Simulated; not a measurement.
# HfPbO3 (Pm-3m): band structure with PBE

Aim: the band structure of HfPbO3 with PBE.

Everything below comes from runs of the program. Logs are shortened: lines on timing, memory, paths and dates and some standing lists are left out, and cuts for length are marked.

## 1. The structure

Symmetry: Pm-3m, No. 221, cubic system. The conventional cell has a = 4.155 Å, b = 4.155 Å, c = 4.155 Å, α = 90.00°, β = 90.00°, γ = 90.00°. Pb (site symmetry m-3m) has 12 O at 2.94 Å as nearest neighbours. Hf (site symmetry m-3m) is surrounded by 6 O at 2.08 Å. O (site symmetry 4/mmm) has 2 Hf at 2.08 Å as nearest neighbours.

The cell comes from a database or a generator and needn't be the stable form of this composition.

## 2. Band structure, PBE

File input.yaml:

```yaml
crystal:
  lattice:
    - [4.155481, 0.0, 0.0]
    - [0.0, 4.155481, 0.0]
    - [0.0, 0.0, 4.155481]
  atoms:
    - { symbol: Pb, position: [0.0, 0.0, 0.0] }
    - { symbol: Hf, position: [0.5, 0.5, 0.5] }
    - { symbol: O, position: [0.5, 0.5, 0.0] }
    - { symbol: O, position: [0.5, 0.0, 0.5] }
    - { symbol: O, position: [0.0, 0.5, 0.5] }
hamiltonian:
  xc: pbe
  pseudopotentials: { kind: paw }
kpoints:
  mp_grid: { grid: [7, 7, 7] }
  band_path:
    path:
      - [[0.0, 0.0, 0.0], [0.0, 0.5, 0.0], [0.5, 0.5, 0.0], [0.0, 0.0, 0.0], [0.5, 0.5, 0.5], [0.0, 0.5, 0.0]]
      - [[0.5, 0.5, 0.0], [0.5, 0.5, 0.5]]
    npoints: 14
scf:
  occupations: { method: fermi_dirac, width: 0.05 }
  n_extra_bands: 12
output:
  forces: true
  stress: true
  eigenvalues: true
  fatbands: false
```

Potentials or basis: built-in PAW.

Command:

```sh
$ dft run input.yaml --threads 2 --pin off --max-ram 5632MiB --backend cpu --events-out ev --progress --plain --runs-dir out
```

Output:

```text
Warning: RAYON_NUM_THREADS=2 ignored (pool sized by the plan → 2); use --threads N
scf.n_extra_bands = 12 over 29 filled bands (N_el = 58.0): the run solves 41 bands
Engine: dft, aarch64-unknown-linux-gnu
Pseudopotentials: kind: paw
Pseudopotential: Pb, paw, valence charge 14, recommended cutoff 420 eV (normal), Pb.paw
Pseudopotential: Hf, paw, valence charge 26, recommended cutoff 420 eV (normal), Hf.paw
Pseudopotential: O, paw, valence charge 6, recommended cutoff 420 eV (normal), O.paw
Functional definition: PBE
  parameter kappa = 0.804
  parameter beta = 0.06672455060314922
  exchange = pbe_x(kappa = kappa, mu = beta*pi^2/3)
  correlation = pbe_c(beta = beta)
Crystal: 5 atoms, lattice volume = 71.757 Å³
Basis set: ecut = 420 eV, 1365 PW (Γ), exchange–correlation on 60×60×60 points (8 copies of the dense FFT grid, shifted against one another)
Bands: 41, of which v1, the nominal top of the filled ones, is band 29 counted from 1 (28 counted from 0)
Symmetry: 48 space group operations
Space group: Pm-3m (ITA 221), of the structure as read, at distance tolerance 4.2e-5 Å
k-points: 20 of 343
Non-local potential: Pb, projectors of the file, l = 0: 2, l = 1: 2, l = 2: 2, l = 3: 2
Non-local potential: Hf, projectors of the file, l = 0: 3, l = 1: 2, l = 2: 2, l = 3: 3
Non-local potential: O, projectors of the file, l = 0: 2, l = 1: 2, l = 2: 1
PAW form: soft (Blöchl's): semilocal exchange-correlation on the pseudo side does not see the compensation charge
PAW one-centre angular grid: Pb, 590 points (default); XC on 64 Gauss nodes
PAW one-centre angular grid: Hf, 590 points (default); XC on 64 Gauss nodes
PAW one-centre angular grid: O, 110 points (default); XC on 64 Gauss nodes
Initial density: superposition of atomic densities (neutral atoms: chi_scale 0, normalization atom), corrected by the library's trained network
Initial wavefunctions: pseudopotential atomic-orbital guess
Functional: x = pbe(κ = 0.804, μ = 0.2195149727645171), c = pbe(β = 0.06672455060314922)
SCF iter   1: F=—  HF=-29335.021567 eV  |F-HF|=—  |Δ(HF+E_count)|=         —  Δρ=1.93e-3  dr2=5.84e-3  ethr=1.77e-3  ⟨swp⟩=6.0  Hψ=3231  notcnv=0  defer=11
preconditioner: auto → Resta (q_TF=auto, 2.633 Å⁻¹)  ε∞=3.8  [insulator: Δε(μ)=2.734 eV  Ē_g=19.722 eV  σ=0.050 eV  W_gap=1.00  n_scr=26 (ndim 8)  ℏωp=32.8 eV  f_vac=0.007  D(μ)=0.00/eV (n_scr^D=0)  ε∞_Penn≈3.8]
SCF iter   2: F=—  HF=-29335.021273 eV  |F-HF|=—  |Δ(HF+E_count)|=   2.94e-4  Δρ=1.26e-3  dr2=2.77e-3  ethr=1.01e-5  ⟨swp⟩=2.0  Hψ=1107  notcnv=0  defer=55
SCF iter   3: F=—  HF=-29335.020498 eV  |F-HF|=—  |Δ(HF+E_count)|=   7.75e-4  Δρ=3.04e-4  dr2=1.22e-4  ethr=4.78e-6  ⟨swp⟩=2.1  Hψ=1091  notcnv=0  defer=55
SCF iter   4: F=—  HF=-29335.020316 eV  |F-HF|=—  |Δ(HF+E_count)|=   1.82e-4  Δρ=2.39e-4  dr2=2.16e-5  ethr=2.10e-7  ⟨swp⟩=2.0  Hψ=1271  notcnv=0  defer=55
SCF iter   5: F=—  HF=-29335.020344 eV  |F-HF|=—  |Δ(HF+E_count)|=   2.79e-5  Δρ=1.33e-4  dr2=1.42e-5  ethr=3.73e-8  ⟨swp⟩=2.0  Hψ=1284  notcnv=0  defer=55
SCF iter   6: F=—  HF=-29335.020340 eV  |F-HF|=—  |Δ(HF+E_count)|=   4.23e-6  Δρ=2.31e-5  dr2=3.74e-7  ethr=2.44e-8  ⟨swp⟩=2.4  Hψ=1244  notcnv=0  defer=55
SCF iter   7: F=-29335.020340 eV  HF=-29335.020340 eV  |F-HF|=5.36e-9  |Δ(HF+E_count)|=   5.69e-8  Δρ=4.55e-6  dr2=9.14e-9  ethr=1.72e-10  ⟨swp⟩=9.8  Hψ=3940  notcnv=0
SCF 1 converged in 7 iterations: F = -29335.020340 eV  dr2 = 9.14e-9
NSCF: frozen V_eff on 86 k-points
SCF converged after 7 iterations
Free energy (F): -29335.020340 eV
Harris-Foulkes:  -29335.020340 eV  (|F-HF|=5.36e-9)
Internal energy: -29335.020340 eV  (E = F + TS)
E sigma→0 (E₀):  -29335.020340 eV
Fermi energy:    12.568704 eV
--- Per-component energies (eV) ---
  E_band       = -78.420240
  E_kinetic    = 1230.752015
  E_local      = -8251.677188  (includes V_loc(G=0)·N_el)
  E_nonlocal   = -748.334727
  E_hartree    = 3692.176547
  E_xc         = -742.947182
  E_vxc        = -681.701590  (∫ρ·V_xc dr)
  E_paw        = -17803.617704  (= ΣΔE_a)
  E_vpaw       = 988.181648  (= ΣTr[D̂ρ^β])
  E_aug_tail   = 0.007538  (compensation charges beyond the density's cutoff)
  E_ewald      = -6711.379639
  E_smearing   = -0.000000  (= −TS)
  E_closure    = -0.000000  (closes the sum)
  Σ components = -29335.020340   (vs F -29335.020340, Δ=0.00e0)
--- Forces (eV/Å), atoms counted from 1 ---
  atom   1  Pb    -0.00000000     0.00000000    -0.00000000
  atom   2  Hf     0.00000000    -0.00000000     0.00000000
  atom   3  O      0.00000000     0.00000000    -0.00000000
  atom   4  O      0.00000000    -0.00000000     0.00000000
  atom   5  O      0.00000000     0.00000000    -0.00000000
  max |Σ_I F_I| component: 1.81e-28 eV/Å
--- Stress (GPa, compression-positive) ---
        1.241046      -0.000000       0.000000
       -0.000000       1.241046      -0.000000
        0.000000       0.000000       1.241046
  P = ⅓ Tr σ = 1.2410 GPa (12.410 kbar)
--- Band table (eV; the first three rows and the last of 20) ---
  k-point 0: bands = ["-48.6213", "-17.4210", "-17.4210", "-17.4210", "-5.8175", "-5.1661", "-5.1661", "-4.5143", "-4.5143", "-4.5143", "-4.3560", "-4.3560", "1.5147", "1.5147", "1.5147", "1.5526", "1.5526", "1.5526", "1.5538", "5.0391", "8.5692", "8.5692", "8.5692", "10.2894", "10.2894", "10.2894", "10.8389", "10.8389", "10.8389", "15.4871", "15.4871", "15.4871", "17.6929", "17.6929", "17.6929", "19.6196", "19.6196", "20.9911", "20.9911", "21.4544", "27.8727"]
  k-point 1: bands = ["-48.6212", "-17.4473", "-17.4203", "-17.4203", "-5.7319", "-5.1372", "-5.0903", "-4.5181", "-4.5181", "-4.5140", "-4.3866", "-4.3389", "1.5158", "1.5158", "1.5263", "1.5524", "1.5538", "1.5542", "1.5542", "4.8663", "8.6078", "8.6078", "8.6549", "10.1440", "10.1440", "10.2429", "10.3932", "10.7946", "10.7946", "15.4974", "15.8560", "15.8560", "16.6665", "17.6265", "17.6265", "19.6982", "20.3387", "21.1737", "21.3538", "22.4956", "27.0810"]
  k-point 2: bands = ["-48.6210", "-17.5053", "-17.4185", "-17.4185", "-5.5750", "-5.0616", "-4.8929", "-4.5265", "-4.5265", "-4.5133", "-4.4661", "-4.2741", "1.5178", "1.5178", "1.5520", "1.5538", "1.5584", "1.5584", "1.5585", "4.5425", "8.1005", "8.6935", "8.6935", "9.8110", "9.8110", "10.1429", "10.3830", "10.7812", "10.7812", "15.0832", "15.5208", "16.4100", "16.4100", "17.7573", "17.7573", "19.8251", "21.2842", "21.7024", "22.1483", "24.8825", "25.9855"]
  k-point 19: bands = ["-48.6198", "-17.5414", "-17.5412", "-17.5412", "-4.8756", "-4.8537", "-4.8537", "-4.4905", "-4.4905", "-3.9823", "-3.9594", "-3.9594", "1.5481", "1.5687", "1.5687", "1.5690", "1.6327", "1.6358", "1.6358", "4.9648", "6.8722", "6.8722", "6.9897", "7.3754", "7.5414", "7.5414", "11.1287", "11.1287", "11.1544", "16.4318", "16.8679", "16.8679", "18.9592", "19.0030", "19.0030", "22.1156", "22.1156", "22.4718", "24.6008", "24.6008", "25.1313"]
```

It took 4.2 s on 2 threads of Arm Neoverse V2, shared host; peak memory 0.39 GiB.

Results:

| Item | Value |
| --- | --- |
| Free energy | -29335.0203 eV |
| Pressure | 1.2 GPa |
| Band gap on the k mesh | 2.70 eV, indirect (least direct gap 2.82 eV) |
| Band gap along the path | 2.42 eV, indirect (least direct gap 2.46 eV) |

Levels at the corners of the path, in eV from the valence-band top:
```
point  band 26  band 27  band 28  band 29  band 30  band 31  band 32  band 33
    Γ    -0.94    -0.39    -0.39    -0.39     4.26     4.26     4.26     6.46
    X    -1.17    -0.42    -0.42    -0.04     2.42     4.31     5.22     5.22
    M    -2.01    -1.56    -0.97     0.00     4.40     4.47     4.47     6.52
    Γ    -0.94    -0.39    -0.39    -0.39     4.26     4.26     4.26     6.46
    R    -3.81    -0.02    -0.02    -0.02     5.74     5.74     5.74     7.98
    X    -1.17    -0.42    -0.42    -0.04     2.42     4.31     5.22     5.22
    M    -2.01    -1.56    -0.97     0.00     4.40     4.47     4.47     6.52
    R    -3.81    -0.02    -0.02    -0.02     5.74     5.74     5.74     7.98
```

Caveat: the k mesh misses the band edges, so the gap on the mesh is wider than the one along the path; the pressure holds a Pulay correction of +0.5 GPa for the finite cutoff; spin-orbit coupling is left out, which as a rule narrows the gap of such compounds by several tenths of an eV.
